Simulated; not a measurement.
Fe on a W site in WSe2

These are results of an electronic-structure code, DFT PBE+D3(BJ), scalar-relativistic, plane waves, PAW, not measurements. Settings: 420 eV cutoff, 2×2×2 k-mesh, Gaussian smearing of 0.01 eV, collinear spin.

Host crystal, relaxed:

```
W Se
1.0
     3.27904    0.00000    0.00000
    -1.63952    2.83973    0.00000
     0.00000    0.00000   12.79282
W Se
2 4
Direct
  0.66667 0.33333 0.25002
  0.33333 0.66667 0.74998
  0.33333 0.66667 0.38168
  0.66667 0.33333 0.88164
  0.33333 0.66667 0.11836
  0.66667 0.33333 0.61832
```

Supercell of 42 atoms, rows in host cell vectors: -1 -3 0; 3 2 0; 0 0 1. Atoms relax at the host's cell, keeping the symmetry that the supercell leaves at the site. The cell is small, so energies carry finite-size errors of tenths of an eV. The host's Kohn–Sham gap is 0.87 eV.

Spin-orbit coupling is left out, which matters for the bands and energies of heavy elements.

Defect: Fe on a W site at (0.667, 0.333, 0.250) of the host cell, charge +1.

Give the relaxed supercell.

```
CELL_PARAMETERS angstrom
1.63952 -8.51920 0.00000
6.55808 5.67946 0.00000
0.00000 0.00000 12.79282
ATOMIC_POSITIONS crystal
Fe 0.90476 0.52381 0.25000
W 0.47184 0.38071 0.25000
W 0.04786 0.23399 0.25000
W 0.75806 0.81154 0.25000
W 0.33920 0.67051 0.25000
W 0.61703 0.08937 0.25000
W 0.19458 0.95673 0.25000
W 0.66691 0.33345 0.75000
W 0.23810 0.19048 0.75000
W 0.80965 0.04783 0.75000
W 0.52389 0.61892 0.75000
W 0.09512 0.47631 0.75000
W 0.38074 0.90468 0.75000
W 0.95226 0.76167 0.75000
Se 0.67631 0.34036 0.37486
Se 0.23810 0.19048 0.38402
Se 0.81075 0.04863 0.38331
Se 0.52359 0.61782 0.38331
Se 0.08821 0.47881 0.37486
Se 0.37994 0.90498 0.38331
Se 0.94976 0.75226 0.37486
Se 0.90476 0.52381 0.88154
Se 0.47641 0.38078 0.88165
Se 0.04779 0.23849 0.88165
Se 0.76216 0.80965 0.88162
Se 0.33321 0.66642 0.88162
Se 0.61892 0.09536 0.88162
Se 0.19008 0.95216 0.88165
Se 0.67631 0.34036 0.12513
Se 0.23810 0.19048 0.11597
Se 0.81075 0.04863 0.11669
Se 0.52359 0.61782 0.11669
Se 0.08821 0.47881 0.12513
Se 0.37994 0.90498 0.11669
Se 0.94976 0.75226 0.12513
Se 0.90476 0.52381 0.61847
Se 0.47641 0.38078 0.61835
Se 0.04779 0.23849 0.61835
Se 0.76215 0.80965 0.61838
Se 0.33321 0.66642 0.61838
Se 0.61892 0.09536 0.61838
Se 0.19008 0.95216 0.61835
```
Around the defect: 6 Se at 2.42 Å. The run ended with a moment of 1.00 μB, which may not be the ground spin state.

Wall time of the runs with 42 atoms in the input, where recorded: PBE+D3(BJ) single point, 11 s; PBE+D3(BJ) relaxation (3 runs), 4.6 to 5.6 min each. They ran on 4 threads of Intel Xeon 6975P-C (Granite Rapids). Launch command: `dft run input.yaml --threads 4 --pin off --max-ram 10240MiB --backend cpu --events-out ev --progress --plain --runs-dir out`. This isn't a like-for-like benchmark. The machines were shared, and the program was a development build.
